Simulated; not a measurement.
# TaB₂Mo: what symmetry allows forces and stress to be

```
Ta B Mo
1.0
     3.05951    0.00000    0.00000
     0.00000    1.55138    4.14444
     0.00000   -1.55138    4.14444
Ta B Mo
1 2 1
Direct
  0.00000 0.14612 0.14612
  0.50000 0.55914 0.55914
  0.00000 0.43448 0.43448
  0.50000 0.86027 0.86027
```

Theory: DFT PBE, scalar-relativistic, plane waves, PAW.

Cutoff 420 eV; k points 14×14×14 on the computed 4-atom cell (Γ-centred); Gaussian smearing, width 0.10 eV; no spin polarisation.

This distorted cell has space group Amm2, with 4 operations.

Without a calculation: in which directions can each atom feel a force?

A force must be left unchanged by every operation that keeps its atom in place, so it lies in the space that those operations leave fixed. Atoms that the group maps onto each other feel forces of one size.
```
atom site symmetry operations at the site equivalent to atom allowed force (Cartesian)
 Ta1            mm2                       4                   1   along (0.00, 0.00, 1.00)
  B2            mm2                       4                   2   along (0.00, 0.00, 1.00)
  B3            mm2                       4                   3   along (0.00, 0.00, 1.00)
 Mo4            mm2                       4                   4   along (0.00, 0.00, 1.00)
```

That leaves 4 independent force components of 12, tied by 1 condition that the forces sum to zero, so 3 remain. A relaxation in this cell that keeps the symmetry moves the atoms in these directions alone.

And the stress tensor?

It must be invariant under the point group, which leaves 3 independent components: yz, xz, xy vanish.

Do the computed values obey this?

Yes. Forces (eV/Å):
```
Ta1  0.000  0.000  0.529
B2   0.000  0.000  0.229
B3   0.000  0.000  0.655
Mo4  0.000  0.000 -1.413
```

Stress (GPa, compression positive, xx yy zz yz xz xy): 32.25 40.32 38.74 0.00 0.00 0.00. The program imposes the same operations on density, forces and stress, so this confirms the analysis and is no independent test of the calculation.

Spin–orbit coupling is left out, which can shift energies with elements as heavy as these.

Run time: the PBE single point behind this (4 atoms in its input) took 35 s of wall time on one thread (processor not recorded). The program was a development build.
